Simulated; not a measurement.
A run of the program is set up as follows.

input.yaml

```yaml
crystal:
  lattice:
    - [3.91, 0.0, 0.0]
    - [-1.955, 3.3861593288, 0.0]
    - [0.0, 0.0, 6.42]
  atoms:
    - { symbol: Cu, position: [0.6666666667, 0.3333333333, 0.5] }
    - { symbol: Cu, position: [0.3333333333, 0.6666666667, 0.0] }
    - { symbol: Cl, position: [0.6666666667, 0.3333333333, 0.885] }
    - { symbol: Cl, position: [0.3333333333, 0.6666666667, 0.385] }
kpoints:
  mp_grid: { grid: [8, 8, 4] }
scf:
  occupations: { method: fermi_dirac, width: 0.05 }
hamiltonian:
  xc: pbesol
  pseudopotentials: { kind: all_electron, lapw: { basis_error: 0.001 } }
output:
  forces: true
  stress: true
  eigenvalues: true
  populations: true
```

Potentials or basis: all-electron LAPW, scalar-relativistic.

Command:

```bash
$ dft run input.yaml --threads 2 --pin off --max-ram 8192MiB --backend cpu --events-out ev --progress --plain --runs-dir out
```

(1) What does it give for the largest force?

(2) Predict the band gap on the k mesh.

Answers

(1) 0.025 eV/Å.

(2) 0.34 eV, direct.

Run time: the PBEsol single point behind this (4 atoms in its input) took 12 s of wall time on 2 threads of Intel Xeon 6975P-C (Granite Rapids), with a peak memory of 0.45 GiB. The host was shared, and the program was a development build.
